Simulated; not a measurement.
Runs of the program on LaS. It takes space group Fm-3m (No. 225, cubic). Conventional cell: a = 5.854 Å, b = 5.854 Å, c = 5.854 Å, α = 90.00°, β = 90.00°, γ = 90.00°. Around La (site symmetry m-3m) lie 6 S at 2.93 Å. S (site symmetry m-3m) is surrounded by 6 La at 2.93 Å.

```csv
task,level,cell,cutoff (eV),smearing,gap on the mesh (eV),pressure (GPa),relaxed volume (Å³/atom)
single point,PBE,as given,168,gaussian 0.017 eV,none,1.3,-
relaxation of cell and atoms,LDA,relaxed,-,fermi-dirac 0.05 eV,-,0.0,(a)
relaxation of cell and atoms,PBEsol+D4,relaxed,-,fermi-dirac 0.05 eV,-,0.0,24.07
relaxation of cell and atoms,BLYP+D4,relaxed,-,fermi-dirac 0.05 eV,-,0.0,25.40
single point,PBE,as given,168,gaussian 0.022 eV,none,1.3,-
single point,PBE,as given,168,gaussian 0.024 eV,none,1.3,-
```

Alike in all rows: potentials or basis all-electron LAPW, scalar-relativistic; no spin polarisation; k mesh 8 × 8 × 8; basis error allowed 0.001 eV/atom.

Task: Estimate the missing entries.

Result: (a) 24.00.

A k mesh can miss the band edges, and the runs leave out spin-orbit coupling on La.

A gap of «none» marks a metal or a gap under the smearing width.

Wall time of the runs with 2 atoms in the input: PBE single point (3 runs), 3.3 to 3.8 s each; BLYP+D4 cell relaxation, 9.4 s; LDA cell relaxation, 11 s; PBEsol+D4 cell relaxation, 11 s. They ran on 2 threads of Arm Neoverse V2. Each time covers all that its run computed. The hosts were shared with other jobs. The program was a development build.
